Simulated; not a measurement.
# Calculated field gradients at the nuclei for CaAl2SiO6

The cell is a Materials Project structure (computed, not necessarily an observed phase), atoms as given.

Space group C2 (No. 5); a = 9.7211, b = 8.7215, c = 5.3371 Å, β = 106.08°.

```csv
site,Wyckoff,site symmetry,x,y,z
Ca1,2a,2,0.5000,0.1887,0.0000
Ca2,2b,2,0.5000,0.8109,0.5000
Al3,4c,1,0.2850,0.9011,0.9614
Al5,2a,2,0.5000,0.5907,0.0000
Al6,2b,2,0.5000,0.4089,0.5000
Si,4c,1,0.7095,0.0956,0.5339
O9,4c,1,0.0956,0.9176,0.8624
O10,4c,1,0.3719,0.7298,0.0714
O11,4c,1,0.3564,0.9860,0.7236
O15,4c,1,0.8869,0.0822,0.6185
O16,4c,1,0.6383,0.2637,0.4462
O17,4c,1,0.6466,0.0244,0.7636
```

One atom of each set is listed; the run and its k-mesh use a cell of 20 atoms with edges of 6.53, 6.53, 5.34 Å.

Level of theory: DFT, r2SCAN, plane waves and PAW, scalar-relativistic, 500 eV cutoff, Γ-centred 3×3×4 k-points, Fermi–Dirac smearing 0.02 eV.

Conventions: |V_zz| ≥ |V_yy| ≥ |V_xx|, η = (V_xx − V_yy)/V_zz, C_Q = eQV_zz/h.

Ca-43: I = 7/2, Q = -40.80 mb; ²⁷Al: I = 5/2, Q = 146.6 mb; O-17: I = 5/2, Q = -25.58 mb. Nuclear quadrupole moments: year-2017 set (Pyykkö).

```tsv
site	atoms	first shell	V_xx, V_yy, V_zz (10²¹ V/m²)	η	C_Q (MHz)
Ca1	1	8 O at 2.40–2.58 Å	-0.78, -2.58, 3.36	0.54	-3.31
Ca2	1	8 O at 2.39–2.57 Å	-0.97, -3.10, 4.07	0.52	-4.02
Al3	2	4 O at 1.74–1.79 Å	0.75, 1.92, -2.67	0.44	-9.47
Al5	1	6 O at 1.85–2.03 Å	-0.85, -1.51, 2.37	0.28	8.39
Al6	1	6 O at 1.90–2.07 Å	1.00, 1.32, -2.32	0.14	-8.22
Si	2	4 O at 1.63–1.66 Å	0.30, 1.35, -1.65	0.64	–
O9	2	3 Al at 1.78–2.02 Å; also 1 Ca at 2.40 Å	1.33, 2.56, -3.89	0.32	2.41
O10	2	2 Al at 1.74–1.85 Å, angle 142°; also 1 Ca at 2.39 Å, 1 Si at 3.10 Å	-1.41, -3.21, 4.63	0.39	-2.86
O11	2	1 Si at 1.65 Å, 1 Al at 1.77 Å, angle 134°; also 2 Ca at 2.47–2.57 Å	-2.06, -3.64, 5.70	0.28	-3.53
O15	2	1 Si at 1.66 Å, 2 Al at 2.03–2.07 Å; also 1 Ca at 2.44 Å	-1.01, -4.57, 5.58	0.64	-3.45
O16	2	1 Si at 1.63 Å, 1 Al at 1.93 Å, angle 144°; also 1 Ca at 2.48 Å, 1 Al at 2.98 Å	-2.97, -3.92, 6.89	0.14	-4.26
O17	2	1 Si at 1.64 Å, 1 Al at 1.79 Å, angle 135°; also 2 Ca at 2.52–2.58 Å	-1.86, -3.86, 5.72	0.35	-3.54
```

At O10, O16 and O17 V_zz runs parallel to the line that joins its two neighbours (within 11°) in each case. At O9 V_zz stands upright on the plane through its three neighbours (within 10°).

Si has no stable isotope with a ground-state quadrupole moment in the table, so no C_Q is given.

At this cell the r2SCAN pressure is -6 GPa, so with r2SCAN the cell would shrink if it were relaxed. The entry's cell may itself be off. The largest force is 0.3 eV/Å, so the atoms aren't at the calculated equilibrium and relaxing them would move these values. With these PAW files V_zz is typically within 2 to 3 % of all-electron values, but misses above 10 % occur on Al.

Timing: the run behind this (20 atoms in its input) took 66 s of wall time on one thread of Arm Neoverse V2. Launch command: `dft run input.yaml --threads 1 --pin off --max-ram 2560MiB --backend cpu --events-out ev --progress --plain --runs-dir out`. The host was shared with other jobs. The program was a development build.
